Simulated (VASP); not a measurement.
# PbClF (P4/nmm) in VASP: single point with r2SCAN

Aim: the single point of PbClF with r2SCAN.

Program: VASP 6.6.1. These are calculated values, not measurements. Logs are shortened: lines on timing, memory, paths and dates and some standing lists are left out, and cuts for length are marked.

### 1 The structure

The structure is tetragonal, space group P4/nmm (No. 129). Conventional cell: a = 4.110 Å, b = 4.110 Å, c = 7.252 Å, α = 90.00°, β = 90.00°, γ = 90.00°. Pb (site symmetry 4mm) is surrounded by 4 F at 2.53 Å. Around Cl (site symmetry 4mm) lie 5 Pb at 3.09 to 3.23 Å and 4 F at 3.26 Å. Around F (site symmetry -4m2) lie 4 Pb at 2.53 Å and 4 F at 2.91 Å.

The cell comes from a database or a generator and needn't be the stable form of this composition.

### 2 Single point, r2SCAN

POSCAR

```
PbClF
1.0
    4.1104181078      0.0000000000      0.0000000000
    0.0000000000      4.1104181078      0.0000000000
    0.0000000000      0.0000000000      7.2515981149
Pb Cl F
2 2 2
Direct
    0.0000000000      0.5000000000      0.7956428039
    0.5000000000      0.0000000000      0.2043571961
    0.5000000000      0.0000000000      0.6502001393
    0.0000000000      0.5000000000      0.3497998607
    0.5000000000      0.5000000000      0.0000000000
    0.0000000000      0.0000000000      0.0000000000
```

INCAR.step1

```
SYSTEM = PbClF
PREC = Accurate
ENCUT = 520
ISMEAR = 0
SIGMA = 0.02
LREAL = .False.
LASPH = .True.
NELM = 100
NBANDS = 37
GGA = PE
ALGO = Normal
EDIFF = 1E-4
LWAVE = .True.
LCHARG = .False.
```

INCAR.step2

```
SYSTEM = PbClF
PREC = Accurate
ENCUT = 520
EDIFF = 1E-6
ISMEAR = 0
SIGMA = 0.02
LREAL = .False.
LASPH = .True.
NELM = 100
ALGO = Normal
ISIF = 2
LWAVE = .False.
LCHARG = .True.
METAGGA = R2SCAN
LMIXTAU = .True.
LELF = .True.
LVHAR = .True.
NBANDS = 37
ISTART = 1
```

KPOINTS

```
regular mesh
0
Gamma
  6 6 4
  0 0 0
```

Potentials or basis: VASP PAW PBE potentials, release 64 (Pb_d, Cl, F).

Launch:

```bash
cat potpaw_PBE.64/Pb_d/POTCAR potpaw_PBE.64/Cl/POTCAR potpaw_PBE.64/F/POTCAR > POTCAR
cp INCAR.step1 INCAR
mpirun -np 1 vasp_std > vasp.out
cp INCAR.step2 INCAR
mpirun -np 1 vasp_std > vasp.out
```

OUTCAR:

```text
SYSTEM = PbClF
   PREC = Accurate
   ENCUT = 520
   EDIFF = 1E-6
   ISMEAR = 0
   LREAL = .False.
   LASPH = .True.
   NELM = 100
   ISIF = 2
   METAGGA = R2SCAN
   ISTART = 1

 ion  position               nearest neighbor table
   1  0.000  0.500  0.796-   5 2.53   6 2.53   6 2.53   5 2.53   3 3.09   3 3.09   3 3.09   3 3.09
                             4 3.23
   2  0.500  0.000  0.204-   5 2.53   6 2.53   5 2.53   6 2.53   4 3.09   4 3.09   4 3.09   4 3.09
                             3 3.23
   3  0.500  0.000  0.650-   1 3.09   1 3.09   1 3.09   1 3.09   2 3.23
   4  0.000  0.500  0.350-   2 3.09   2 3.09   2 3.09   2 3.09   1 3.23
   5  0.500  0.500  0.000-   1 2.53   2 2.53   2 2.53   1 2.53
   6  0.000  0.000  0.000-   1 2.53   2 2.53   1 2.53   2 2.53

  LATTYP: Found a simple tetragonal cell.
 ALAT       =     4.1104181078
 C/A-ratio  =     1.7641996324

  Lattice vectors:

 A1 = (   4.1104181078,   0.0000000000,   0.0000000000)
 A2 = (   0.0000000000,   4.1104181078,   0.0000000000)
 A3 = (   0.0000000000,   0.0000000000,   7.2515981149)

Analysis of symmetry for initial positions (statically):
=====================================================================
 Subroutine PRICEL returns:
 Original cell was already a primitive cell.

 Routine SETGRP: Setting up the symmetry group for a
 simple tetragonal supercell.

 Subroutine GETGRP returns: Found 16 space group operations
 (whereof  8 operations were pure point group operations)
 out of a pool of 16 trial point group operations.

The static configuration has the point symmetry D_2d.
 The point group associated with its full space group is D_4h.

Analysis of symmetry for dynamics (positions and initial velocities):
=====================================================================
 Subroutine PRICEL returns:
 Original cell was already a primitive cell.

 Routine SETGRP: Setting up the symmetry group for a
 simple tetragonal supercell.

 Subroutine GETGRP returns: Found 16 space group operations
 (whereof  8 operations were pure point group operations)
 out of a pool of 16 trial point group operations.

The dynamic configuration has the point symmetry D_2d.
 The point group associated with its full space group is D_4h.

 Subroutine INISYM returns: Found 16 space group operations
 (whereof  8 operations are pure point group operations),
 and found     1 'primitive' translations

----------------------------------------------------------------------------------------

                                     Primitive cell

  volume of cell :     122.5196

  direct lattice vectors                    reciprocal lattice vectors
     4.110418108  0.000000000  0.000000000     0.243284253  0.000000000  0.000000000
     0.000000000  4.110418108  0.000000000     0.000000000  0.243284253  0.000000000
     0.000000000  0.000000000  7.251598115     0.000000000  0.000000000  0.137900637

  length of vectors
     4.110418108  4.110418108  7.251598115     0.243284253  0.243284253  0.137900637

  position of ions in fractional coordinates (direct lattice)
     0.000000000  0.500000000  0.795642804
     0.500000000  0.000000000  0.204357196
     0.500000000  0.000000000  0.650200139
     0.000000000  0.500000000  0.349799861
     0.500000000  0.500000000  0.000000000
     0.000000000  0.000000000  0.000000000

  ion indices of the primitive-cell ions
   primitive index   ion index
                 1           1
                 2           2
                 3           3
                 4           4
                 5           5
                 6           6

----------------------------------------------------------------------------------------

 KPOINTS: regular mesh

Automatic generation of k-mesh.
 Grid dimensions read from file:
 generate k-points for:    6    6    4

 Generating k-lattice:

  Cartesian coordinates                     Fractional coordinates (reciprocal lattice)
     0.040547376  0.000000000  0.000000000     0.166666667  0.000000000  0.000000000
     0.000000000  0.040547376  0.000000000     0.000000000  0.166666667  0.000000000
     0.000000000  0.000000000  0.034475159     0.000000000  0.000000000  0.250000000

  Length of vectors
     0.040547376  0.040547376  0.034475159

  Shift w.r.t. Gamma in fractional coordinates (k-lattice)
     0.000000000  0.000000000  0.000000000

 Subroutine IBZKPT returns following result:
 ===========================================

 Found     30 irreducible k-points:

 Following reciprocal coordinates:
            Coordinates               Weight
  0.000000  0.000000  0.000000      1.000000
  0.166667  0.000000  0.000000      4.000000
  0.333333  0.000000  0.000000      4.000000
  0.500000  0.000000  0.000000      2.000000
  0.166667  0.166667  0.000000      4.000000
  0.333333  0.166667  0.000000      8.000000
[... 16 lines left out ...]
  0.333333  0.000000  0.500000      4.000000
  0.500000  0.000000  0.500000      2.000000
 [... further k-points ...]
   k-points           NKPTS =     30   k-points in BZ     NKDIM =     30   number of bands    NBANDS=     37
   number of dos      NEDOS =    301   number of ions     NIONS =      6
   total plane-waves  NPLWV =  55296
   dimension x,y,z NGX =    32 NGY =   32 NGZ =   54
   dimension x,y,z NGXF=    64 NGYF=   64 NGZF=  108
   ions per type =               2   2   2
   NGX,Y,Z   is equivalent  to a cutoff of  12.94, 12.94, 12.38 a.u.
   NGXF,Y,Z  is equivalent  to a cutoff of  25.88, 25.88, 24.76 a.u.
 SYSTEM =  PbClF
   PREC   = accura    normal or accurate (medium, high low for compatibility)
   ISTART =      1    job   : 0-new  1-cont  2-samecut
   ICHARG =      0    charge: 1-file 2-atom 10-const
   ISPIN  =      1    spin polarized calculation?
   LNONCOLLINEAR =      F non collinear calculations
   LSORBIT =      F    spin-orbit coupling
   LASPH  =      T    aspherical Exc in radial PAW
   ENCUT  =  520.0 eV  38.22 Ry    6.18 a.u.   7.64  7.64 13.48*2*pi/ulx,y,z
   NELM   =    100;   NELMIN=  2; NELMDL=  0     # of ELM steps
   EDIFF  = 0.1E-05   stopping-criterion for ELM
   LREAL  =      F    real-space projection
   EDIFFG = 0.1E-04   stopping-criterion for IOM
   NSW    =      0    number of steps for IOM
   IBRION =     -1    ionic relax: 0-MD 1-quasi-New 2-CG
   NFREE  =      0    steps in history (QN), initial steepest desc. (CG)
   ISIF   =      2    stress and relaxation
   ISYM   =      2    0-nonsym 1-usesym 2-fastsym
   POTIM  = 0.5000    time-step for ionic-motion
   TEBEG  =    0.0;   TEEND  =   0.0 temperature during run
   PSTRESS=    0.0 pullay stress
   NELECT =      56.0000    total number of electrons
   NUPDOWN=      -1.0000    fix difference up-down
   EMIN   =  10.00;   EMAX   =-10.00  energy-range for DOS
   EFERMI =   0.00;   METHOD = LEGACY
   ISMEAR =     0;   SIGMA  =   0.02  broadening in eV -4-tet -1-fermi 0-gaus
   EFERMI_NEDOS =   21; number of points for ismear=-14 and -15
   IALGO  =     38    algorithm
   IMIX   =      4    mixing-type and parameters
     AMIX     =   0.40;   BMIX     =  1.00
     AMIX_MAG =   1.60;   BMIX_MAG =  1.00
  volume/ion in A,a.u.               =      20.42       137.80
  Fermi-wavevector in a.u.,A,eV,Ry     =   1.261060  2.383057 21.636953  1.590271
  Thomas-Fermi vector in A             =   2.394538
   LORBIT       =      0    0 simple, 1 ext, 2 COOP (PROOUT), +10 PAW based schemes
   METAGGA = R2SCAN    functional components
   LHFCALC =     F    Hartree Fock is set to
   AEXX    =    0.0000 exact exchange contribution
   IVDW    =     0    specifies the selected vdW correction
   LEPSILON=     F    determine dielectric tensor
   LRPA    =     F    only Hartree local field effects (RPA)
 non-spin polarized calculation
 Gauss-broadening in eV      SIGMA  =   0.02
  energy-cutoff  :      520.00
  volume of cell :      122.52
 maximum number of plane-waves:      3347
 NGX is ok and might be reduce to    32
   NGX = 15   NGY = 15   NGZ = 27

 number of electron      56.0000011 magnetization

 Free energy of the ion-electron system (eV)
  ---------------------------------------------------
  ext. energy  EPLUGINS =         0.00000000
  ---------------------------------------------------
  free energy    TOTEN  =      -143.01360733 eV

  energy without entropy =     -143.01360733  energy(sigma->0) =     -143.01360733

 E-fermi :   2.5900     XC(G=0): -10.2178

 val. band max:        2.4932857190   @ k =   0.0000   0.0000   0.5000
 cond. band min:       6.4033121162   @ k =   0.0000   0.0000   0.5000
 fundamental gap:      3.9100263972
 Fermi energy:         2.5899958702

 k-point     1 :       0.0000    0.0000    0.0000
  band No.  band energies     occupation
      1     -20.4875      2.00000
      2     -20.0790      2.00000
      3     -13.0444      2.00000
      4     -13.0234      2.00000
      5     -12.9993      2.00000
      6     -12.9993      2.00000
[... 29 lines left out ...]
     36      12.8610      0.00000
     37      13.7336      0.00000

 k-point     2 :       0.1667    0.0000    0.0000
  band No.  band energies     occupation
      1     -20.4587      2.00000
      2     -20.1048      2.00000
      3     -13.0322      2.00000
      4     -13.0133      2.00000
      5     -13.0039      2.00000
      6     -12.9961      2.00000
[... 29 lines left out ...]
     36      13.4591      0.00000
     37      13.6918      0.00000

 k-point     3 :       0.3333    0.0000    0.0000
  band No.  band energies     occupation
      1     -20.3816      2.00000
      2     -20.1772      2.00000
      3     -13.0101      2.00000
      4     -13.0035      2.00000
      5     -12.9986      2.00000
      6     -12.9899      2.00000
[... 29 lines left out ...]
     36      13.6307      0.00000
     37      14.0802      0.00000
[... 761 lines left out ...]
 k-point    23 :       0.3333    0.0000    0.5000
  band No.  band energies     occupation
      1     -20.3812      2.00000
      2     -20.1772      2.00000
      3     -13.0167      2.00000
      4     -13.0161      2.00000
      5     -12.9900      2.00000
      6     -12.9786      2.00000
[... 29 lines left out ...]
     36      14.2692      0.00000
     37      14.5238      0.00000

 k-point    24 :       0.5000    0.0000    0.5000
  band No.  band energies     occupation
      1     -20.2781      2.00000
      2     -20.2781      2.00000
      3     -13.0173      2.00000
      4     -13.0173      2.00000
      5     -12.9874      2.00000
      6     -12.9874      2.00000
[... 29 lines left out ...]
     36      13.6852      0.00000
     37      15.4781      0.00000

 [... further k-points ...]
[... 5 lines left out ...]
  --------------------------------------------------------------------------------------
  -------------------------------------------------------------------------------------
  Total       -0.0632705     -0.0632705     -0.0129485      0.0000000      0.0000000      0.0000000
  in kB       -0.8273824     -0.8273824     -0.1693263      0.0000000      0.0000000      0.0000000
  external PRESSURE =      -0.6080304 kB  Pullay stress =       0.0000000 kB

 VOLUME and BASIS-vectors are now :
 -----------------------------------------------------------------------------
  energy-cutoff  :      520.00
  volume of cell :      122.52
      direct lattice vectors                 reciprocal lattice vectors
     4.110418108  0.000000000  0.000000000     0.243284253  0.000000000  0.000000000
     0.000000000  4.110418108  0.000000000     0.000000000  0.243284253  0.000000000
     0.000000000  0.000000000  7.251598115     0.000000000  0.000000000  0.137900637

 POSITION                                       TOTAL-FORCE (eV/Angst)
 -----------------------------------------------------------------------------------
      0.00000      2.05521      5.76968         0.000000      0.000000     -0.028151
      2.05521      0.00000      1.48192        -0.000000      0.000000      0.028151
      2.05521      0.00000      4.71499         0.000000      0.000000     -0.005391
      0.00000      2.05521      2.53661        -0.000000     -0.000000      0.005391
      2.05521      2.05521      0.00000        -0.000000     -0.000000      0.000000
      0.00000      0.00000      0.00000        -0.000000      0.000000      0.000000
 -----------------------------------------------------------------------------------
    total drift:                                0.000000     -0.000000     -0.000000

  FREE ENERGIE OF THE ION-ELECTRON SYSTEM (eV)
  ---------------------------------------------------
  free  energy   TOTEN  =      -143.0136073323 eV

  energy  without entropy=     -143.0136073323  energy(sigma->0) =     -143.01360733
```

Run time: 3.3 min. Hardware: 1 thread of Intel Xeon Platinum 8559C (Emerald Rapids), shared host; peak memory 0.3 GiB.

Results:

* Free energy: -143.0136 eV
* Pressure: -0.1 GPa
* Largest force: 0.028 eV/Å
* Band gap on the k mesh: 3.91 eV, direct

Forces on the atoms (eV/Å):
```
Pb   0.000  0.000 -0.028
Pb   0.000  0.000  0.028
Cl   0.000  0.000 -0.005
Cl   0.000  0.000  0.005
F    0.000  0.000  0.000
F    0.000  0.000  0.000
```

Caveat: the PAW data sets were made with another functional, which shifts forces and pressure a little; spin-orbit coupling is left out, which as a rule narrows the gap of such compounds by several tenths of an eV.
